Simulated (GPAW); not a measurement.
Cu:

```
Cu
1.0
     2.53076    0.00000    0.00000
    -1.26538    2.19171    0.00000
     0.00000    0.00000    8.26182
Cu
4
Cartesian
  1.2654 0.7306 6.1964
  0.0000 0.0000 4.1309
  0.0000 1.4611 2.0655
  0.0000 0.0000 0.0000
```

This isn't the form of Cu at room conditions, which is fcc.

```yaml
Program: GPAW 26.7.0
Task: relaxation of cell and atoms
Functional: PBEsol
Dispersion: D3
Potentials_or_basis: PAW data sets generated in the run's folder for this functional
Cutoff: 600 eV
Basis: pw
k_mesh: 8 × 8 × 2
Occupations: fermi-dirac, width 0.05 eV
Spin: no spin polarisation
```

At the start: pressure -6.7 GPa; volume 11.46 Å³/atom.

Task: How do energy, volume and symmetry change on relaxing?

Result: Over 9 steps the energy falls by 11.5 meV/atom and the volume is 11.01 Å³/atom (-3.9 %); space group P6_3/mmc (No. 194, to 0.05 Å).

Step by step:
| step | energy change (eV) | largest force (eV/Å) | pressure (GPa) | volume (Å³) |
| --- | --- | --- | --- | --- |
| 1 | 0.0000 | 0.0000 | -6.65 | 45.83 |
| 2 | -0.0091 | 0.0000 | -5.90 | 45.59 |
| 3 | -0.0394 | 0.0000 | 0.63 | 43.84 |
| 4 | -0.0399 | 0.0000 | 0.19 | 43.94 |
| 5 | -0.0405 | 0.0000 | -0.10 | 44.02 |
| 6 | -0.0423 | 0.0000 | -0.62 | 44.14 |
| 7 | -0.0444 | 0.0000 | -0.73 | 44.17 |
| 8 | -0.0459 | 0.0000 | -0.38 | 44.09 |
| 9 | -0.0459 | 0.0000 | -0.09 | 44.02 |

Final structure:
```cif
data_structure
_symmetry_space_group_name_H-M 'P 1'
_symmetry_Int_Tables_number 1
_cell_length_a 2.5179
_cell_length_b 2.5179
_cell_length_c 8.0178
_cell_angle_alpha 90.000
_cell_angle_beta 90.000
_cell_angle_gamma 120.000
_cell_volume 44.02
loop_
_atom_site_label
_atom_site_type_symbol
_atom_site_fract_x
_atom_site_fract_y
_atom_site_fract_z
_atom_site_occupancy
Cu1 Cu 0.66667 0.33333 0.75000 1
Cu2 Cu 0.00000 0.00000 0.50000 1
Cu3 Cu 0.33333 0.66667 0.25000 1
Cu4 Cu 0.00000 0.00000 0.00000 1
```

Caveat: the k mesh is coarse (spacing up to 0.38 Å⁻¹), so the values aren't converged; with this Cu data set, volumes or pressures lay over 1.5 % or 2 GPa off other programs in two to four cells of ten; the real-space grid changes only in steps as the cell moves; pairwise dispersion overbinds metals, which lowers pressure and volume.

Timing: the PBEsol+D3 cell relaxation behind this (4 atoms in its input) took 3 min (wall time) on one thread of Intel Xeon Platinum 8488C (Sapphire Rapids). The host was shared with other jobs, which can slow a run.
